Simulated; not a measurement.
# GaAs under pressure

Theory: DFT PBE, scalar-relativistic, plane waves, PAW. Cutoff 420 eV, 12×12×6 k-points (Γ-centred), Gaussian smearing of 0.02 eV. No spin polarisation. Phonons by linear response, acoustic sum rule imposed.

Relaxed structure:
```yaml
crystal:
  lattice:
    - [4.04939, 0.00000, 0.00000]
    - [-2.02470, 3.50688, 0.00000]
    - [0.00000, 0.00000, 6.67540]
  atoms:
    - { symbol: Ga, position: [0.33333, 0.66667, 0.99995] }
    - { symbol: Ga, position: [0.66667, 0.33333, 0.49995] }
    - { symbol: As, position: [0.33333, 0.66667, 0.37405] }
    - { symbol: As, position: [0.66667, 0.33333, 0.87405] }
```

The cell is relaxed again at 3 and 8 and 15 GPa. How do volume, gap and optical modes at Γ (cm⁻¹, counted from the lowest optical one; a degenerate one stands once) change?

## Answers

```tsv
	0 GPa	3 GPa	8 GPa	15 GPa
V/V0	1.000	0.956	0.902	0.846
gap (eV)	0.17	0.49	0.87	1.04
mode 1	56	53	46	33
mode 3	198	203	210	218
mode 4	221	238	261	288
mode 5	240	256	278	303
mode 7	250	265	285	307
mode 8	253	267	285	307
mode 9	253	267	285	308
```

This wurtzite form isn't the usual stable structure of the compound at low pressure.

Cost: 4 runs of about 31 core-minutes in all, on Arm Neoverse V1, AMD EPYC 9R45 (Zen 5) (shared hosts).